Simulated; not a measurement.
# EuMg₂Sb₂

The computed numbers are results of PBE+U (U_eff = 6 eV on Eu 4f), scalar-relativistic (collinear spin) in a plane-wave PAW code at 420 eV, Γ-centred 6×6×4 mesh, 0.05 eV Gaussian smearing. The datasets are the program's generated set soft_2.

```xyz
5
Lattice="4.7362 0.0000 0.0000 -2.3681 4.1017 0.0000 0.0000 0.0000 7.7655" Properties=species:S:1:pos:R:3 pbc="T T T"
Eu    0.0000    0.0000    0.0000
Mg    0.0000    2.7345    4.8884
Mg    2.3681    1.3672    2.8771
Sb    2.3681    1.3672    5.8038
Sb    0.0000    2.7345    1.9617
```

The chain of runs began from a cell as deposited in COD, expanded in volume.

Magnetic state: ferromagnetic, site spin moments Eu 6.95 μB.

The cell is relaxed to zero pressure at this level.

Elastic constants come from the stress of slightly strained cells with relaxed atoms, in GPa, Voigt order xx, yy, zz, yz, xz, xy in the Cartesian frame of the vectors above.

```
77.0 24.2 20.8 -5.5  0.0  0.0
24.2 77.0 20.8  5.5  0.0  0.0
20.8 20.8 63.7  0.0  0.0  0.0
-5.5  5.5  0.0 28.6  0.0  0.0
 0.0  0.0  0.0  0.0 28.6 -5.5
 0.0  0.0  0.0  0.0 -5.5 26.4
```

Problem. Work out the Voigt, Reuss and Hill moduli.

Solution. Voigt: K = (C11 + C22 + C33 + 2(C12 + C13 + C23))/9 = 39 GPa, G = (C11 + C22 + C33 − C12 − C13 − C23 + 3(C44 + C55 + C66))/15 = 27 GPa. Reuss, from the compliances S = C⁻¹: K = 38 GPa, G = 26 GPa. Hill means: K = 39 GPa, G = 26 GPa.

Problem. And Young's modulus, Poisson's ratio, Pugh's ratio and the anisotropy?

Solution. E = 9KG/(3K + G) = 64 GPa, ν = (3K − 2G)/(6K + 2G) = 0.22, K/G = 1.47 (under the 1.75 that Pugh's rule, made for metals, takes as the line between brittle and ductile), universal anisotropy index 5G_V/G_R + K_V/K_R − 6 = 0.21. The eigenvalues of C are 22, 26, 33, 48, 55, 117 GPa, all positive.

Problem. What sound velocities and Debye temperature follow for a polycrystal?

Solution. With a density of 4.888 g/cm³ (mean mass 88.8 u, 30.17 Å³/atom), K = 38.6 and G = 26.36 GPa from the unrounded constants, v_l = √((K + 4G/3)/ρ) = 3880 m/s and v_t = √(G/ρ) = 2320 m/s. The mean [(1/v_l³ + 2/v_t³)/3]^(−1/3) is 2570 m/s, and θ_D = (ħ/k_B)(6π²/V)^(1/3) v_m ≈ 250 K, with V the volume an atom. This is the low-temperature, elastic estimate.

The equation of state, an independent route, gives B0 = 38 GPa; its match is the Reuss value, 38 GPa, which holds for uniform pressure.

Cost: 3.2 min on 4 threads of Arm Neoverse V2, with other jobs on the host, peak memory 1.2 GiB.

These numbers lack spin–orbit coupling. Site moments are of spin, integrated over atomic spheres. No antiparallel order was tried.

The elastic response is only mildly anisotropic: C11 is 77.0 GPa against 63.7 GPa for C33, so the crystal is somewhat softer along the stacking axis. This fits a Zintl picture in which polar-covalent Mg–Sb slabs carry the in-plane stiffness and largely ionic Eu–Sb contacts join them. Those contacts are far from van der Waals-like, since C44, the shear of slab over slab, is 28.6 GPa and slightly exceeds the in-plane C66 of 26.4 GPa. The modest Debye temperature follows from moderate stiffness combined with heavy Eu and Sb atoms.

The Eu spin moment of 6.95 μB indicates a half-filled 4f shell, hence Eu²⁺, as charge balance with Mg²⁺ and Sb³⁻ requires. It doesn't identify the magnetic ground state: the compound is known to order antiferromagnetically, with ferromagnetic Eu planes stacked antiparallel. Because the 4f shell is compact and exchange between planes weak, that order would probably change the elastic constants little. The harmonic stiffness alone doesn't establish a low lattice thermal conductivity, which also depends on anharmonic scattering.
